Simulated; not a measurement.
## BaMnO$_{3}$: does the functional change the magnetic order?

```
Ba Mn O
1.0
     5.69910    0.00000    0.00000
    -2.84955    4.93557    0.00000
     0.00000    0.00000    4.81480
Ba Mn O
2 2 6
Direct
  0.33333 0.66667 0.75000
  0.66667 0.33333 0.25000
  0.00000 0.00000 0.00000
  0.00000 0.00000 0.50000
  0.14950 0.29900 0.25000
  0.85050 0.14950 0.75000
  0.70100 0.85050 0.25000
  0.85050 0.70100 0.75000
  0.14950 0.85050 0.25000
  0.29900 0.14950 0.75000
```

The same starts (parallel, antiparallel patterns that fit this cell, and no moments) were run with plane-wave PAW DFT (atoms fixed, collinear spin, no spin-orbit coupling; 6×6×6 Γ-centred mesh, fermi-dirac occupations of width 0.050 eV) at these levels: r2SCAN, 500 eV; r2SCAN with U_eff = 2.7 eV on Mn d (all-electron-ortho-atomic projectors), 500 eV.

Task: How do order, exchange and moments depend on the level?

Result: The runs give, at zero smearing:

```csv
level,lowest state,mean moment on Mn (μB),parallel less best compensated antiparallel (meV per Mn),gain over no moments (meV per Mn)
r2SCAN,"antiparallel, compensated",2.41,+169,1737
r2SCAN + U,"antiparallel, compensated",2.62,+101,2924
```

Site moments are taken in small spheres that don't touch (radius about 0.4 of the atom's shortest bond), so those of the magnetic atoms read low. Both levels favour antiparallel moments: the difference runs from +101 to +169 meV per Mn. The U weakens the coupling, as expected where exchange goes by hopping and scales with the inverse of the on-site repulsion. The moment grows from 2.41 μB under r2SCAN to 2.62 μB under r2SCAN + U.

The cell is that of a Crystallography Open Database entry, unchanged.

Caveats: only orders that fit this cell were tried, so the true order may need a larger cell or canted moments; atoms and cell are held at the entry's values; differences under about 5 meV per magnetic atom weren't tested against a denser mesh or another U, and are taken as unresolved; the U is a value in common use, not computed for this crystal; the state without moments isn't the paramagnet, so the last column is no ordering energy, and a U inflates it.
